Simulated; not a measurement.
# ZnSiAs2: a jump into a vacancy on the Zn sites, part 3 of 3

Aim: for ZnSiAs2, find the energy that an atom of Zn needs to jump into a neighbouring vacancy.

DFT PBE, scalar-relativistic, plane waves, PAW.

## Step 7: Band of images

The two relaxed ends go in as crystal.atoms and final_atoms; 1 inner image and the ends make 3 in all. The order of the saddle is not checked (order_check: false).

input.yaml

```yaml
crystal:
  lattice:
    - [-2.8341815326, -2.8341815326, 5.5226722268]
    - [-2.8341815326, -2.8341815326, -5.5226722268]
    - [5.6683630652, -5.6683630652, 0.0]
  atoms:
    - { symbol: Zn, position: [0.4994041725, 0.5005958275, 0.5] }
    - { symbol: Zn, position: [0.5102185127, 1.0104115038, 0.2348495813] }
    - { symbol: Zn, position: [-0.0104115038, 0.4897814873, 0.7651504187] }
    - { symbol: Si, position: [-0.0086898696, 0.0086898696, 0.5] }
    - { symbol: Si, position: [0.50857039, 0.49142961, 0.0] }
    - { symbol: Si, position: [0.5088467057, 0.0086781712, 0.7512206891] }
    - { symbol: Si, position: [-0.0086781712, 0.4911532943, 0.2487793109] }
    - { symbol: As, position: [0.885699358, 0.6336959459, 0.4979555588] }
    - { symbol: As, position: [0.3529597541, 0.1259930528, 0.9835594541] }
    - { symbol: As, position: [0.8763031996, 0.1017156346, 0.7619285135] }
    - { symbol: As, position: [0.3662304172, 0.6190483321, 0.239728171] }
    - { symbol: As, position: [0.8982843654, 0.1236968004, 0.2380714865] }
    - { symbol: As, position: [0.3809516679, 0.6337695828, 0.760271829] }
    - { symbol: As, position: [0.3663040541, 0.114300642, 0.5020444412] }
    - { symbol: As, position: [0.8740069472, 0.6470402459, 0.0164405459] }
total_charge: -2
basis:
  ecutwfc: 420
kpoints:
  mp_grid: { grid: [4, 4, 4] }
hamiltonian:
  xc: pbe
scf:
  occupations: { method: gaussian, width: 0.05 }
output:
  forces: true
neb:
  images: 1
  f_tol: 0.05
  max_iterations: 60
  order_check: false
  final_atoms:
    - { symbol: Zn, position: [0.4895884981, 0.4897815143, 0.4848495787] }
    - { symbol: Zn, position: [0.0102184857, 1.0104115019, 0.0151504213] }
    - { symbol: Zn, position: [-0.0005958163, 0.5005958163, 0.75] }
    - { symbol: Si, position: [0.0088466826, 0.0086781544, 0.4987793051] }
    - { symbol: Si, position: [0.4913218456, 0.4911533174, 0.0012206949] }
    - { symbol: Si, position: [0.4913101031, 0.0086898969, 0.75] }
    - { symbol: Si, position: [0.0085704316, 0.4914295684, 0.25] }
    - { symbol: As, position: [0.8809516687, 0.6337695429, 0.4897281528] }
    - { symbol: As, position: [0.3982843587, 0.1236968139, 1.0119285324] }
    - { symbol: As, position: [0.866304024, 0.1143006277, 0.7479555422] }
    - { symbol: As, position: [0.3740069726, 0.6470402698, 0.233559449] }
    - { symbol: As, position: [0.8529597302, 0.1259930274, 0.266440551] }
    - { symbol: As, position: [0.3856993723, 0.633695976, 0.7520444578] }
    - { symbol: As, position: [0.3763031861, 0.1017156413, 0.4880714676] }
    - { symbol: As, position: [0.8662304571, 0.6190483313, 0.0102718472] }
```

Command:

```sh
dft run input.yaml --threads 4 --pin off --max-ram 9216MiB --backend cpu --events-out ev --progress --plain --runs-dir out
```

Standard output, cut to the lines that bear on the results:

```text
Warning: neb: disabling space-group detection — the band's intermediate images generally break the endpoint symmetry, so no spatial operation reduces the k-mesh or symmetrises the density, except that a semilocal band can use its path's symmetry ahead of convergence; time reversal is [...]
Warning: RAYON_NUM_THREADS=4 ignored (pool sized by the plan → 4); use --threads N
[...]
Pseudopotentials: kind: paw
Pseudopotential: Zn, paw, valence charge 12, recommended cutoff 420 eV (normal), Zn.paw
Pseudopotential: Si, paw, valence charge 4, recommended cutoff 420 eV (normal), Si.paw
[...]
NSCF: frozen V_eff on 36 k-points
NEB image 2
[...]
NSCF: frozen V_eff on 36 k-points
NEB end point (image 0): max|allowed force component| = 1.001e-2 eV/Å (the criterion of neb.relax_end_points is 1.000e-2)
NEB end point (image 2): max|allowed force component| = 1.001e-2 eV/Å (the criterion of neb.relax_end_points is 1.000e-2)
NEB image 1
[...]
NEB iter   1: max|band force component| = 8.147e1 eV/Å  barrier→ = 21.8362 eV  barrier← = 21.8362 eV  Δτ_max = 0.1912 Å  (34 SCF iters)
[...]
NEB iter   2: max|band force component| = 2.116e1 eV/Å  barrier→ = 5.5032 eV  barrier← = 5.5032 eV  Δτ_max = 0.1622 Å  (11 SCF iters)
NEB image 1
```

## Step 8: The output, continued: band between the two ends

Output, continued, cut to the lines that bear on the results:

```text
[...]
SCF iter   1: F=—  HF=-51333.560106 eV  |F-HF|=—  |Δ(HF+E_count)|=         —  Δρ=1.05e-2  dr2=2.84e-1  ethr=1.63e-4  ⟨swp⟩=2.7  Hψ=18319  notcnv=0
[...]
NEB iter   3: max|band force component| = 1.229e1 eV/Å  barrier→ = 3.3796 eV  barrier← = 3.3796 eV  Δτ_max = 0.1928 Å  (10 SCF iters)
[...]
NEB iter   5: max|band force component| = 2.125e0 eV/Å  barrier→ = 1.4348 eV  barrier← = 1.4348 eV  Δτ_max = 0.0841 Å  (10 SCF iters)
[...]
    - { symbol: As, position: [0.37295678530016674, 0.6508194610026576, 0.235777976183036] }
    - { symbol: As, position: [0.8768580262145755, 0.10359079670521792, 0.26879903514316733] }
    - { symbol: As, position: [0.3964845419702271, 0.6481225658735025, 0.7529926231130519] }
    - { symbol: As, position: [0.3695771753939273, 0.10878722886139744, 0.47220237082034067] }
    - { symbol: As, position: [0.8928811725834651, 0.624497504942598, 0.02668360230079131] }
```

It took 9.6 min on 4 threads of Arm Neoverse V2, shared host; peak memory 2.4 GiB.

## Step 9: The path

By iteration (highest image above the first end):

```
iteration  largest band force (eV/Å)  highest image (eV)
        1                     81.467              21.836
        2                     21.164               5.503
        3                     12.293               3.380
        4                      4.882               1.866
        5                      2.125               1.435
        6                      1.641               1.279
        7                      1.269               1.150
        8                      0.457               1.037
        9                      0.223               0.967
       10                      0.103               0.951
       11                      0.034               0.946
       12                      0.036               0.945
```

The final band; the path length counts the moves of all atoms, and energies start from image 0:

| image | path (Å) | energy (eV) | atom 2: x, y, z (Å) |
| --- | --- | --- | --- |
| 0 | 0.000 | 0.000 | -2.98, -5.64, -2.76 |
| 1 | 2.501 | 0.945 | -2.33, -4.09, -4.46 |
| 2 | 4.396 | 0.000 | -2.81, -2.98, -5.52 |

The highest image, positions (Å) and true forces (eV/Å):

```xyz
15
Lattice="-2.834 -2.834 5.523 -2.834 -2.834 -5.523 5.668 -5.668 0.000" Properties=species:S:1:pos:R:3:forces:R:3 pbc="T T T" image=1
Zn   -0.060   -5.603    0.007    0.005   -0.005   -0.002
Zn   -2.325   -4.093   -4.457    0.007    0.011   -0.002
Zn    2.916   -5.733   -2.641    0.005    0.002   -0.005
Si    2.916   -2.973    0.007   -0.013    0.021   -0.008
Si   -2.921   -2.930   -0.002   -0.011   -0.036   -0.001
Si    2.589   -5.636    2.761   -0.019   -0.001   -0.003
Si    0.114   -2.854   -2.555    0.008   -0.002   -0.001
As   -1.436   -7.143    1.468    0.007   -0.001   -0.009
As    3.767   -6.700    0.976    0.015    0.026    0.008
As    1.616   -7.186    4.309    0.003   -0.010    0.002
As   -1.565   -4.238   -1.535   -0.006    0.010   -0.005
As   -1.255   -4.302    4.271    0.005   -0.008    0.015
As    1.308   -7.229   -1.390    0.001    0.006    0.012
As    1.321   -4.032    1.440    0.003   -0.021    0.003
As   -4.149   -4.452    1.482   -0.011    0.007   -0.005
```

## Step 10: Summary of results

What follows sums up all 3 parts.

| quantity | value |
| --- | --- |
| half-way point above the relaxed vacancy | 0.00 eV (the atom slid off) |
| straight-line midpoint, unrelaxed | 21.84 eV |
| highest image above the first end | 0.945 eV |
| above the second end | 0.945 eV |
| second end above the first | 0.000 eV |
| iterations | 12 |

What this shows: Symmetry does not hold the atom half-way: it slid along the path while relaxing, so that start gives no barrier. The barrier reads 0.94 eV, 37 times kT at 300 K. With so few images the path is only roughly traced. Both ends have the same energy, as equivalent structures must. That the top is a first-order saddle was not checked. Where forces pass 15 eV/Å atoms stand far too close, the PAW spheres overlap strongly and those numbers are rough.
